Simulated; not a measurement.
# HfS₂: what symmetry allows forces and stress to be

```xyz
3
Lattice="3.7679 0.0000 0.0000 -1.8839 3.1810 -0.0423 0.0000 -0.0813 6.3170" Properties=species:S:1:pos:R:3 pbc="T T T"
Hf    0.2628    0.0000    0.0000
S     1.7526    1.1968    4.8919
S    -0.1314    1.9029    1.3828
```

Theory: DFT PBE, scalar-relativistic, plane waves, PAW.

Cutoff 420 eV; k points 9×9×6 on the computed 3-atom cell (Γ-centred); Gaussian smearing, width 0.02 eV; no spin polarisation.

This distorted cell has space group C2, with 2 operations.

Task: Without a calculation: in which directions can each atom feel a force?

Result: A force must be left unchanged by every operation that keeps its atom in place, so it lies in the space that those operations leave fixed. Atoms that the group maps onto each other feel forces of one size.
```json
{"atom": "Hf1", "site symmetry": "2", "operations at the site": "2", "equivalent to atom": "1", "allowed force (Cartesian)": "along (1.00, 0.00, 0.00)"}
{"atom": "S2", "site symmetry": "1", "operations at the site": "1", "equivalent to atom": "2", "allowed force (Cartesian)": "any direction"}
{"atom": "S3", "site symmetry": "1", "operations at the site": "1", "equivalent to atom": "2", "allowed force (Cartesian)": "any direction"}
```

That leaves 4 independent force components of 9, tied by 1 condition that the forces sum to zero, so 3 remain. A relaxation in this cell that keeps the symmetry moves the atoms in these directions alone.

Task: And the stress tensor?

Result: It must be invariant under the point group, which leaves 4 independent components: xz, xy vanish.

Task: Do the computed values obey this?

Result: Yes. Forces (eV/Å):
```
Hf1 -0.532  0.000  0.000
S2   0.266 -1.419 -1.066
S3   0.266  1.419  1.066
```

Stress (GPa, compression positive, xx yy zz yz xz xy): -0.29 5.68 6.59 8.35 0.00 0.00. The program imposes the same operations on density, forces and stress, so this confirms the analysis and is no independent test of the calculation.

Spin–orbit coupling is left out, which can shift energies with elements as heavy as these. The cell holds layers, and where no dispersion correction was added their binding is poorly described.

Timing: the PBE single point behind this (3 atoms in its input) took 27 s of wall time on one thread (processor not recorded). The program was a development build.
